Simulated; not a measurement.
**ScH3: convergence with k mesh**

ScH3:

```
CELL_PARAMETERS angstrom
-1.66078 1.66078 2.44382
1.66078 -1.66078 2.44382
1.66078 1.66078 -2.44382
ATOMIC_POSITIONS crystal
Sc 0.00000 0.00000 0.00000
H 0.50000 0.50000 0.00000
H 0.25000 0.75000 0.50000
H 0.75000 0.25000 0.50000
```

The cell comes from a database or a generator and needn't be the stable form of this composition.

```yaml
Program: an electronic-structure code
Task: convergence study
Functional: r2SCAN
Potentials_or_basis: built-in PAW
Cutoff: "500 eV (not typed: the program's choice for these potentials)"
k_mesh: 3 × 3 × 3
Occupations: gaussian, width 0.05 eV
Spin: no spin polarisation
```

These are the settings of the first run; the series varies k mesh, with any setting tied to it.

Hardware: 2 threads of Arm Neoverse V1, with other jobs on the host.

Question: The values tried are 3 × 3 × 3, 4 × 4 × 4, 5 × 5 × 5, 6 × 6 × 6, 8 × 8 × 8, 10 × 10 × 10, 13 × 13 × 13, 15 × 15 × 15, 18 × 18 × 18, loosest first. From which on does the pressure stay within 0.1 GPa of the tightest run that finished?

Answer: From 8 × 8 × 8 on.

```tsv
k mesh	energy less the tightest run, at zero smearing (meV/atom)	pressure (GPa)	gap on the mesh (eV)	SCF cycles	CPU time (s)	peak memory (GiB)
3 × 3 × 3	153.87	3.48	0.206	9	1.5	0.32
4 × 4 × 4	53.91	0.27	0.000	7	1.8	0.33
5 × 5 × 5	19.91	-0.33	-	6	1.8	0.33
6 × 6 × 6	12.12	-0.44	0.000	7	2.4	0.34
8 × 8 × 8	3.36	-0.78	0.000	7	3.7	0.36
10 × 10 × 10	1.35	-0.81	0.000	7	5.5	0.38
13 × 13 × 13	0.24	-0.87	0.000	7	9.8	0.41
15 × 15 × 15	0.12	-0.87	0.000	7	14	0.45
18 × 18 × 18	0.00	-0.88	0.000	7	22	0.51
```

Against the tightest run, the energy stays within 1 meV/atom from 13 × 13 × 13 on; the gap on the mesh stays within 0.01 eV from 6 × 6 × 6 on. Meshes of other sizes hit other points, so gaps and Fermi surfaces needn't settle smoothly. The tightest run that finished is the yardstick and may itself not be fully converged.

Caveat, for the tightest run too: the PAW data sets come from PBE, with cores solved anew for the run's functional, which leaves a small shift of forces and pressure.
